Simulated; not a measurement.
**BaZrSi₃O₉ — electrostatic potentials at the O nuclei**

Cell: a computed structure from the Materials Project (it need not be an observed phase), atoms as given.

Space group P-6c2 (No. 188); a = 6.8701, c = 10.2055 Å, γ = 120.00°.

```csv
site,Wyckoff,site symmetry,x,y,z
Ba,2a,3.2,0.0000,0.0000,0.0000
Zr,2e,3.2,0.6667,0.3333,0.0000
Si,6k,m..,0.3914,0.4464,0.2500
O11,12l,1,0.9157,0.5910,0.1172
O23,6k,m..,0.1389,0.4214,0.2500
```

One atom of each set is listed.

All values are calculated (DFT, PBE, plane waves and PAW, scalar-relativistic, 420 eV cutoff, Γ-centred 4×4×3 k-points, Fermi–Dirac smearing 0.02 eV), not measured.

The potential at a nucleus is that of all electrons and the other nuclei. A higher potential binds the core electrons more strongly, so differences between sites of one element are the initial-state part of core-level shifts.

(1) Rank the O sites by the potential at the nucleus, lowest first, and give each against the lowest.
A. O23: 2 Si at 1.65–1.66 Å, angle 132°
B. O11: 1 Si at 1.63 Å, 1 Zr at 2.11 Å, angle 137°; also 1 Ba at 2.83 Å

Answers

(1) B (0.00 V), A (0.65 V).

Timing: the run behind this (28 atoms in its input) took 70 s (wall time) on one thread of Arm Neoverse V1. The command was `dft run input.yaml --threads 1 --pin off --max-ram 2560MiB --backend cpu --events-out ev --progress --plain --runs-dir out`. The host was shared, and the program was a development build.
